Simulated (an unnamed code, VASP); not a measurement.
Two plane-wave programs on Mo3P

Contents of INCAR:

```
ALGO = Fast
EDIFF = 1E-6
ENCUT = 520
GGA = PE
ISIF = 2
ISMEAR = 0
LASPH = T
LCHARG = F
LREAL = Auto
LWAVE = F
NBANDS = 108
NELM = 100
PREC = Accurate
SIGMA = 0.1
```

File KPOINTS:

```
k-points
0
Gamma
  4 4 4
```

The input POSCAR:

```
Mo3P
1.0
   -4.9024040000      4.9024040000      2.4086260000
    4.9024040000     -4.9024040000      2.4086260000
    4.9024040000      4.9024040000     -2.4086260000
Mo P
12 4
Direct
    0.5320490000      0.9336080000      0.0000000000
    0.4679510000      0.4679510000      0.4015590000
    0.0663920000      0.0663920000      0.5984410000
    0.9336080000      0.5320490000      0.0000000000
    0.0000000000      0.3550450000      0.3550450000
    0.3550450000      0.0000000000      0.3550450000
    0.6449550000      0.0000000000      0.6449550000
    0.0000000000      0.6449550000      0.6449550000
    0.3262960000      0.1413460000      0.0000000000
    0.6737040000      0.6737040000      0.8150510000
    0.8586540000      0.8586540000      0.1849490000
    0.1413460000      0.3262960000      0.0000000000
    0.5000000000      0.2084050000      0.7084050000
    0.2084050000      0.5000000000      0.7084050000
    0.7915950000      0.5000000000      0.2915950000
    0.5000000000      0.7915950000      0.2915950000
```

Input for the unnamed code:

```yaml
crystal:
  lattice:
    - [-4.902404, 4.902404, 2.408626]
    - [4.902404, -4.902404, 2.408626]
    - [4.902404, 4.902404, -2.408626]
  atoms:
    - { symbol: Mo, position: [0.532049, 0.933608, 0.0] }
    - { symbol: Mo, position: [0.467951, 0.467951, 0.401559] }
    - { symbol: Mo, position: [0.066392, 0.066392, 0.598441] }
    - { symbol: Mo, position: [0.933608, 0.532049, 0.0] }
    - { symbol: Mo, position: [0.0, 0.355045, 0.355045] }
    - { symbol: Mo, position: [0.355045, 0.0, 0.355045] }
    - { symbol: Mo, position: [0.644955, 0.0, 0.644955] }
    - { symbol: Mo, position: [0.0, 0.644955, 0.644955] }
    - { symbol: Mo, position: [0.326296, 0.141346, 0.0] }
    - { symbol: Mo, position: [0.673704, 0.673704, 0.815051] }
    - { symbol: Mo, position: [0.858654, 0.858654, 0.184949] }
    - { symbol: Mo, position: [0.141346, 0.326296, 0.0] }
    - { symbol: P, position: [0.5, 0.208405, 0.708405] }
    - { symbol: P, position: [0.208405, 0.5, 0.708405] }
    - { symbol: P, position: [0.791595, 0.5, 0.291595] }
    - { symbol: P, position: [0.5, 0.791595, 0.291595] }
basis:
  ecutwfc: 420
kpoints:
  mp_grid: { grid: [4, 4, 4] }
hamiltonian:
  xc: pbe
scf:
  occupations: { method: gaussian, width: 0.1 }
output:
  forces: true
  stress: true
  eigenvalues: true
```

The cell comes from a database or a generator and needn't be the stable form of this composition.

Alike in both runs: task single point; functional PBE; k mesh 4 × 4 × 4; occupations gaussian, width 0.1 eV; no spin polarisation.

|  | VASP | unnamed code |
| --- | --- | --- |
| version | VASP 6.6.1 | unnamed code |
| potentials or method | VASP PAW PBE potentials, release 64 (Mo_sv, P) | scalar-relativistic, plane waves, PAW |
| plane-wave cutoff (eV) | 520 | 420 |
| valence electrons in the cell | 188 | 188 |

The unnamed code gave:

| Quantity | Value |
| --- | --- |
| gap on the k mesh at the Fermi level (eV) | none |
| pressure (GPa) | 2.9 |
| largest component of the traceless stress (GPa) | 0.25 |
| rms of the force components (eV/Å) | 0.033 |

Q: What did VASP give for the same quantities?

A: gap on the k mesh at the Fermi level (eV): none; pressure (GPa): 3.2; largest component of the traceless stress (GPa): 0.24; rms of the force components (eV/Å): 0.033.

Atom by atom the forces differ by 0.004 eV/Å (rms over components). A gap of «none» marks a metal or a gap that the smearing closes. The functional is the same, so the differences come from potentials, cutoffs and numerics. The unnamed code warned: «structure_snapped_to_symmetry».

Caveats: the k mesh is coarse (spacing up to 0.36 Å⁻¹), so the values aren't converged.

How long it took:

|  | unnamed code | VASP |
| --- | --- | --- |
| wall time | 9.7 s | not given |
| run on | 4 threads | 1 core |
| processor | Arm Neoverse V1 | Intel Xeon Platinum 8488C (Sapphire Rapids) |
| launch command | `dft run input.yaml --threads 4 --pin off --max-ram 8192MiB --backend cpu --events-out ev --progress --plain --runs-dir out` | `mpirun -np 1 vasp_std > vasp.out` |

Each run was timed once on a host shared with other jobs, which can slow it. A run may also have computed things that aren't shown. The unnamed code was a development build.
